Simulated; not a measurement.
Telling polymorphs of LiBeH₃ apart by H-2

Level of theory: DFT, r2SCAN, plane waves and PAW, scalar-relativistic, 500 eV cutoff. Q(H-2) = 2.858 mb, I = 1. The cells come from the COD and the Materials Project (computed, not necessarily observed phases), with the atoms as given or relaxed (PBE, cell held). Spin–orbit coupling is left out.

(1) Rank the structures by their largest H-2 |C_Q|, smallest first.
A. Cmcm, 30 atoms in the cell run; H sites: (1) 1 Be at 1.41 Å; also 3 Li at 1.98–2.23 Å. (2) 1 Be at 1.40 Å; also 3 Li at 1.96–2.20 Å. (3) 2 Be at 1.43 Å, angle 121°; also 2 Li at 2.15 Å. (4) 2 Be at 1.43 Å, angle 120°; also 2 Li at 2.16 Å.
B. Pnma, 20 atoms in the cell run; H sites: (1) 2 Be at 1.61–1.63 Å, 1 Li at 1.99 Å; also 3 Li at 2.13–2.74 Å. (2) 2 Be at 1.61 Å, 2 Li at 1.96–1.99 Å; also 2 Li at 2.50–2.60 Å.

Answers

(1) B (0.052 MHz), A (0.081 MHz).

Run times: of two timed runs behind this (inputs of 20 to 30 atoms), the shorter took 39 s of wall time and the longer 44 s, on one thread of Arm Neoverse V1 or Intel Xeon 6975P-C (Granite Rapids). The hosts were shared, and the program was a development build.
